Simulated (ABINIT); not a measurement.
# ZrS2 (P-3m1) in ABINIT: notebook

One crystal, ZrS2, is run at these levels: r2SCAN, PBE; tasks: single point.

Everything below comes from runs of ABINIT 10.8.3 (patched build). Logs are shortened: lines on timing, memory, paths and dates and some standing lists are left out, and cuts for length are marked. The log counts tension as positive stress, the text compression.

**Experimental background.**

“Stress-Tuned Optical Transitions in Layered 1T-MX2 (M= Hf, Zr, Sn; X= S, Se) Crystals”, 2022, arxiv:2210.12074 quotes, for a bulk crystal of ZrS2: band gap 1.68 eV (indirect).

The results are compared with them further down.

## Step 1: The crystal as given

Symmetry: P-3m1, No. 164, trigonal system. The conventional cell has a = 3.691 Å, b = 3.691 Å, c = 6.041 Å, α = 90.00°, β = 90.00°, γ = 120.00°. Zr (site symmetry -3m) has 6 S at 2.57 Å as nearest neighbours. S (site symmetry 3m) has 3 Zr at 2.57 Å as nearest neighbours.

The cell is a database's computed one.

## Step 2: Single point, r2SCAN

File run.abi:

```
pp_dirpath "./"
pseudos "Zr.GGA_PBE-JTH.xml, S.GGA_PBE-JTH.xml"

acell 3*1.0
rprim
     6.9757020403     0.0000000000     0.0000000000
    -3.4878510202     6.0411351761     0.0000000000
     0.0000000000     0.0000000000    11.4159810467
ntypat 2
znucl 40 16
natom 3
typat 1 2 2
xcart
     0.0000000000     0.0000000000     0.0000000000
    -0.0000000002     2.1312207089     1.4372324502
     1.8456912751     1.0656103543     4.6038445598 Angstrom

ecut 653.073270 eV
pawecutdg 46.0

kptopt 1
ngkpt 6 6 4
nshiftk 1
shiftk 0.0 0.0 0.0

ixc -497498
usekden 1
pawxcdev 0

nband 16
occopt 3
tsmear 0.00183747

nstep 100
tolvrs 1.0e-7

iomode 3
prtwf 0
prteig 0
prtebands 0
prtden 1
prtvha 1
prtvclmb 1
prtpot 1
```

Potentials or basis: JTH PAW PBE v2.0.

Command:

```console
> abinit run.abi > log 2>&1
```

run.abo:

```text
.Version 10.8.3 of ABINIT
 Symmetries : space group P-3 m 1 (#164); Bravais hP (primitive hexag.)
================================================================================
 Values of the parameters that define the memory need of the present run
     intxc =       0    ionmov =       0      iscf =      17    lmnmax =      18
     lnmax =       6     mgfft =      54  mpssoang =       3    mqgrid =    3486
     natom =       3  nloc_mem =       2    nspden =       1   nspinor =       1
    nsppol =       1      nsym =      12    n1xccc =       1    ntypat =       2
    occopt =       3   xclevel =       2
       mpw =        2724          nfft =       55296          nkpt =          24
 PAW method is used; the additional fine FFT grid is defined by:
   mgfftf=        72    nfftf =    145800
================================================================================
================================================================================

--------------------------------------------------------------------------------
------------- Echo of variables that govern the present computation ------------
--------------------------------------------------------------------------------
 -outvars: echo values of preprocessed input variables --------
            acell      1.0000000000E+00  1.0000000000E+00  1.0000000000E+00 Bohr
              amu      9.12240000E+01  3.20660000E+01
             ecut      2.40000000E+01 Hartree
              ixc     -497498
         kptrlatt        6    0    0      0    6    0      0    0    4
          kptrlen      4.18542122E+01
            natom           3
            nband          16
            ngfft          32      32      54
          ngfftdg          45      45      72
             nkpt          24
            nstep         100
             nsym          12
           ntypat           2
           occopt           3
        pawecutdg      4.60000000E+01 Hartree
         pawxcdev           0
        prtebands           0
           prteig           0
          prtkden           1
           prtpot           1
         prtvclmb           1
           prtvha           1
            prtwf           0
            rprim      6.9757020403E+00  0.0000000000E+00  0.0000000000E+00
                      -3.4878510202E+00  6.0411351761E+00  0.0000000000E+00
                       0.0000000000E+00  0.0000000000E+00  1.1415981047E+01
          spgroup         164
           tolvrs      1.00000000E-07
           tsmear      1.83747000E-03 Hartree
            typat      1  2  2
          usekden           1
           useylm           1
           xangst      0.0000000000E+00  0.0000000000E+00  0.0000000000E+00
                      -1.7639436694E-11  2.1312207073E+00  1.4372324482E+00
                       1.8456912736E+00  1.0656103537E+00  4.6038445578E+00
            xcart      0.0000000000E+00  0.0000000000E+00  0.0000000000E+00
                      -3.3333704367E-11  4.0274234507E+00  2.7159757063E+00
                       3.4878510201E+00  2.0137117254E+00  8.7000053404E+00
             xred      0.0000000000E+00  0.0000000000E+00  0.0000000000E+00
[... 152 lines left out ...]

 cartesian forces (eV/Angstrom) at end:
    1     -0.00000000000000     0.00000000000000    -0.00000000000000
    2      0.00000000000000     0.00000000000000    -0.05151940592565
    3     -0.00000000000000    -0.00000000000000     0.05151940592565
 frms,max,avg= 2.4286481E-02 5.1519406E-02   0.000E+00  0.000E+00  0.000E+00 e/A
 length scales=  1.000000000000  1.000000000000  1.000000000000 bohr
              =  0.529177210544  0.529177210544  0.529177210544 angstroms
 Fermi (or HOMO) energy (hartree) =   0.20749   Average Vxc (hartree)=  -0.36853
 Eigenvalues (hartree) for nkpt=  24  k points:
 kpt#   1, nband= 16, wtk=  0.00694, kpt=  0.0000  0.0000  0.0000 (reduced coord)
  -1.67980   -0.84692   -0.84139   -0.84139   -0.29930   -0.24592    0.02576    0.07706
   0.07706    0.17903    0.17903    0.18135    0.25292    0.25292    0.28585    0.37897
      occupation numbers for kpt#   1
   2.00000    2.00000    2.00000    2.00000    2.00000    2.00000    2.00000    2.00000
   2.00000    2.00000    2.00000    2.00000    0.00000    0.00000    0.00000    0.00000
 prteigrs : prtvol=0 or 1, do not print more k-points.

--- !EnergyTerms
iteration_state     : {dtset: 1, }
comment             : Components of total free energy in Hartree
kinetic             :  2.09143445171583E+01
hartree             :  1.82950039565465E+01
xc                  : -1.37677273838274E+01
Ewald energy        : -4.66085508444020E+01
psp_core            :  1.10097015115221E+00
local_psp           : -6.28725853358493E+01
PAW spherical_terms :  3.24089781415435E+01
internal            : -5.05295667976782E+01
'-kT*entropy'       : -4.64955870363510E-09
total_energy        : -5.05295668023277E+01
total_energy_eV     : -1.37497955910024E+03
...

--- !EnergyTermsDC
iteration_state     : {dtset: 1, }
comment             : '"Double-counting" decomposition of free energy'
band_energy         : -8.30337804364610E+00
Ewald energy        : -4.66085508444020E+01
psp_core            :  1.10097015115221E+00
xc_dc               : -1.60543441429287E+01
PAW spherical_terms :  1.93356165125159E+01
internal            : -5.05296863673087E+01
'-kT*entropy'       : -4.64955870363510E-09
total_energy_dc     : -5.05296863719583E+01
total_energy_dc_eV  : -1.37498281275564E+03
...

--- !EnergyTermsWithPAWCore
iteration_state     : {dtset: 1, }
comment             : 'Components of total free energy, including PAW core contributions'
Total energy        : -4.39807714447436E+03
Total energy DC     : -4.39807726404399E+03
Total energy (eV)   : -1.19677775917913E+05
Total energy DC (eV): -1.19677779171568E+05
...

 Cartesian components of stress tensor (hartree/bohr^3)
  sigma(1 1)= -3.26071130E-07  sigma(3 2)=  0.00000000E+00
  sigma(2 2)= -3.26071106E-07  sigma(3 1)=  0.00000000E+00
  sigma(3 3)=  2.10293007E-06  sigma(2 1)=  1.89382520E-14

-Cartesian components of stress tensor (GPa)         [Pressure= -1.4228E-02 GPa]
- sigma(1 1)= -9.59334384E-03  sigma(3 2)=  0.00000000E+00
- sigma(2 2)= -9.59334316E-03  sigma(3 1)=  0.00000000E+00
- sigma(3 3)=  6.18703386E-02  sigma(2 1)=  5.57182610E-10

== END DATASET(S) ==============================================================
================================================================================

 -outvars: echo values of variables after computation  --------
            acell      1.0000000000E+00  1.0000000000E+00  1.0000000000E+00 Bohr
           etotal     -5.0529686372E+01
            fcart     -8.2347407848E-28  4.7543298088E-28 -7.2280144832E-20
                       1.6469481570E-27  6.1806287515E-27 -1.0018929308E-03
                      -8.2347407848E-28 -6.6560617324E-27  1.0018929308E-03
            rprim      6.9757020403E+00  0.0000000000E+00  0.0000000000E+00
                      -3.4878510202E+00  6.0411351761E+00  0.0000000000E+00
                       0.0000000000E+00  0.0000000000E+00  1.1415981047E+01
           strten     -3.2607112964E-07 -3.2607110635E-07  2.1029300655E-06
                       0.0000000000E+00  0.0000000000E+00  1.8938251984E-14
           xangst      0.0000000000E+00  0.0000000000E+00  0.0000000000E+00
                      -1.7639436694E-11  2.1312207073E+00  1.4372324482E+00
                       1.8456912736E+00  1.0656103537E+00  4.6038445578E+00
             xred      0.0000000000E+00  0.0000000000E+00  0.0000000000E+00
                       3.3333333333E-01  6.6666666667E-01  2.3790996982E-01
                       6.6666666667E-01  3.3333333333E-01  7.6209003018E-01
 Calculation completed.
```

It took 77 s on 1 thread of Intel Xeon Platinum 8488C (Sapphire Rapids), shared host; peak memory 0.2 GiB.

What came out:

```yaml
Free_energy: -1374.9828 eV
Pressure: 0.0 GPa
Largest_force: 0.052 eV/Å
Band_gap_on_the_k_mesh: 1.38 eV, indirect (least direct gap 1.95 eV)
Valence_electrons_inside_the_program's_atomic_spheres: Zr 8.86; S 3.61
```

Forces in eV/Å, atoms in the order of the input:
```
Zr   0.000  0.000  0.000
S    0.000  0.000 -0.052
S    0.000  0.000  0.052
```

Levels at points of the mesh, in eV from the valence-band top:
| k point | band 10 | band 11 | band 12 | band 13 | band 14 | band 15 |
| --- | --- | --- | --- | --- | --- | --- |
| (0.00, 0.00, 0.00) | -0.07 | -0.07 | -0.01 | 1.94 | 1.94 | 2.84 |
| (0.50, 0.00, 0.00) | -2.34 | -1.66 | -1.19 | 1.54 | 3.64 | 3.93 |
| (0.00, 0.00, 0.50) | -1.57 | -0.17 | -0.17 | 1.91 | 1.91 | 3.19 |
| (0.50, 0.00, 0.50) | -2.21 | -0.99 | -0.78 | 1.38 | 3.63 | 3.93 |

Caveat: totals of a meta-GGA on PAW files have another zero than those of a GGA; the PAW data sets were made with another functional, which shifts forces and pressure a little.

[end of part 1 of 2]
